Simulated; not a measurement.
Crystal: Sr2CuO3.

```
CELL_PARAMETERS angstrom
-1.74250 1.95600 6.34400
1.74250 -1.95600 6.34400
1.74250 1.95600 -6.34400
ATOMIC_POSITIONS crystal
Sr 0.85240 0.35240 0.50000
Sr 0.14760 0.64760 0.50000
Cu 0.50000 0.00000 0.50000
O 0.00000 0.00000 0.00000
O 0.65400 0.15400 0.50000
O 0.34600 0.84600 0.50000
```

Base run:

| Property | Result |
| --- | --- |
| Program | unnamed code |
| Functional | PBEsol |
| Potentials or basis | built-in PAW |
| Cutoff | 420 eV |
| Density cutoff | 1680 eV |
| k mesh | 10 × 10 × 10 |
| Occupations | fermi-dirac, width 0.05 eV |
| Spin | no spin polarisation |
| Hubbard terms | Cu d U = 5 eV |

Its results: band gap on the k mesh none (metal or under the smearing width); pressure -1.3 GPa; largest force 0.232 eV/Å.

Q: After a change of settings the same cell gave: band gap on the k mesh none (metal or under the smearing width); pressure -0.7 GPa; largest force 0.414 eV/Å. Which change was it?
A. hubbard terms from Cu d U = 5 eV to Cu d U = 3 eV
B. hubbard terms from Cu d U = 5 eV to Cu d U = 8 eV
C. hubbard terms from Cu d U = 5 eV to none; hubbard projectors from ortho-atomic (the default) to none
D. functional from PBEsol to LDA; hubbard terms from Cu d U = 5 eV to none; hubbard projectors from ortho-atomic (the default) to none

A: B.

Caveats: an odd number of electrons without spin polarisation forces a metal; a magnetic or distorted state may lie lower; the run has no spin polarisation; U without spin polarisation on a metal has little footing; the PAW data sets come from PBE, with cores solved anew for the run's functional, which leaves a small shift of forces and pressure.

Not every run made on this cell is shown here.

Run times: 9 timed runs behind this (inputs of 6 atoms) took 20 to 75 s of wall time each (median 68 s), on 2 threads of Arm Neoverse V2 or Intel Xeon Platinum 8488C (Sapphire Rapids). Of these: LDA band structure, 20 s; PBEsol band structure, 20 s. Launch command: `dft run input.yaml --threads 2 --pin off --max-ram 5632MiB --backend cpu --events-out ev --progress --plain --runs-dir out`. This isn't a like-for-like benchmark. The hosts were shared, so the times are rough. The program was a development build.
